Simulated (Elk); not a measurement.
## Bi under changes of volume

One of the cells (35.771 Å³/atom); the others are scaled copies at fixed shape and fractional positions:

```xyz
2
Lattice="2.2825 1.3178 3.9641 -2.2825 1.3178 3.9641 0.0000 -2.6356 3.9641" Properties=species:S:1:pos:R:3 pbc="T T T"
Bi    0.0000    0.0000    9.1095
Bi    0.0000    0.0000    2.7828
```

* Program: Elk 11.2.3 (patched build)
* Functional: PBEsol
* Potentials or basis: APW+lo converged
* rgkmax: 10
* k mesh: 7 × 7 × 7
* Occupations: fermi-dirac, width 0.05 eV
* Spin: no spin polarisation

| volume (Å³/atom) | energy over the lowest point (meV/atom) | gap on the mesh (eV) | largest force (eV/Å) |
| --- | --- | --- | --- |
| 32.965 | 16.86 | 0.29 | 0.455 |
| 33.667 | 5.79 | 0.28 | 0.346 |
| 34.368 | 0.00 | 0.27 | 0.244 |
| 35.771 | 2.27 | 0.25 | 0.060 |
| 36.472 | 9.27 | 0.24 | 0.023 |
| 37.174 | ? | ? | ? |

**Question.** What does the run at 37.174 Å³/atom give?

**Answer.** Energy over the lowest point 19.73 meV/atom; gap on the mesh 0.24 eV; largest force 0.100 eV/Å.

Worked out: A Birch-Murnaghan fit of order 3 (a polynomial in V^(-2/3)) to the other rows has its minimum at 34.87 Å³/atom with B0 = V·E''(V) = 50 GPa and B' = 4.7 at fixed shape and positions, which overstates the stiffness. It gives 19.68 meV/atom at 37.174 Å³/atom, against the run's 19.73. A straight line through the other rows of the gap, of slope -0.495 eV per unit of ln V, extrapolates to 0.23 eV, against the run's 0.24.

Energies are extrapolated to zero smearing.

Caveats: spin-orbit coupling is left out, which as a rule narrows the gap of such compounds by several tenths of an eV; an odd mesh through Γ misses points on the zone boundary, where band edges often lie; forces at this basis size can be off by some per cent; some core charge leaks from the spheres.

Cost: 6 timed runs behind this (PBEsol equation of state; inputs of 2 atoms) needed 88 to 98 s of wall time each (median 94 s), on 2 threads of Arm Neoverse V1. Launch command: `OMP_NUM_THREADS=2 elk`. The hosts were shared with other jobs.
